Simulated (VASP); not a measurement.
SiO2:

```
CELL_PARAMETERS angstrom
4.23317 0.00000 0.00000
0.00000 4.23317 0.00000
0.00000 0.00000 2.69349
ATOMIC_POSITIONS crystal
Si 0.00000 0.00000 0.00000
Si 0.50000 0.50000 0.50000
O 0.80684 0.19316 0.50000
O 0.30684 0.30684 0.00000
O 0.19316 0.80684 0.50000
O 0.69316 0.69316 0.00000
```

The cell comes from a database or a generator and needn't be the stable form of this composition.

Base run:

* Program: VASP 6.6.1
* Functional: r2SCAN
* Potentials or basis: VASP PAW PBE potentials, release 64 (Si, O)
* Cutoff: 520 eV
* k mesh: 6 × 6 × 10
* Occupations: gaussian, width 0.02 eV
* Spin: no spin polarisation

Its results: band gap on the k mesh 5.96 eV, direct; pressure -9.3 GPa; largest force 0.078 eV/Å.

Q: The run is repeated on the same cell with these changes: functional from r2SCAN to PBEsol; ladder from gaps to free. What comes out?

A: Band gap on the k mesh 4.99 eV, direct; pressure -6.0 GPa; largest force 0.004 eV/Å.

Caveats: the PAW data sets were made with another functional, which shifts forces and pressure a little.

Not every run made on this cell is shown here.

Wall times with 6 atoms in the input: PBEsol band structure, 46 s on 2 MPI ranks of Intel Xeon Platinum 8259CL (Skylake/Cascade Lake); r2SCAN band structure, 64 s on 2 MPI ranks of Intel Xeon 6975P-C (Granite Rapids). Launch command: `mpirun -np 2 vasp_std > vasp.out`. Each time covers all that its run computed. The hosts were shared with other jobs.
